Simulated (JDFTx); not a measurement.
A run of JDFTx 1.7.0 (patched build) is set up as follows.

NbB2.in

```
lattice \
    5.8316948206    -2.9158474103     0.0000000000 \
    0.0000000000     5.0503958618     0.0000000000 \
    0.0000000000     0.0000000000     6.2474345680
coords-type Lattice
ion Nb    -0.0018930000    -0.0058310000     0.0104350000 1
ion B      0.6603580000     0.3300920000     0.4948110000 1
ion B      0.3403960000     0.6555260000     0.5180550000 1

ion-species pseudo/Nb.upf
ion-species pseudo/B.upf
elec-cutoff 41
elec-ex-corr gga-PBE
kpoint-folding 10 10 8
elec-smearing Fermi 0.0018374661
elec-n-bands 15
electronic-SCF nIterations 100 energyDiffThreshold 1e-08
electronic-minimize nIterations 30 energyDiffThreshold 1e-7
converge-empty-states yes
forces-output-coords Cartesian

dump-name run.$VAR
dump End Ecomponents EigStats BandEigs Kpoints Forces Stress
```

Potentials or basis: PseudoDojo-SR-PBE-0.5-standard.

Launch:

```bash
$ jdftx -c 1 -i NbB2.in -o NbB2.out
```

Problem. Estimate the band gap on the k mesh.

Solution. None (metal or under the smearing width).

Problem. What does it give for the largest force?

Solution. 0.939 eV/Å.

Stress tensor (GPa, compression positive):
```
 7.30 -0.14  0.10
-0.14  7.05 -0.03
 0.10 -0.03  6.55
```

Caveat: forces may be off by hundredths of an eV/Å; the empty levels aren't tightly converged.

Run time: the PBE single point behind this (3 atoms in its input) took 7.8 min of wall time on one thread of Arm Neoverse V2. The host was shared, so the time is rough.
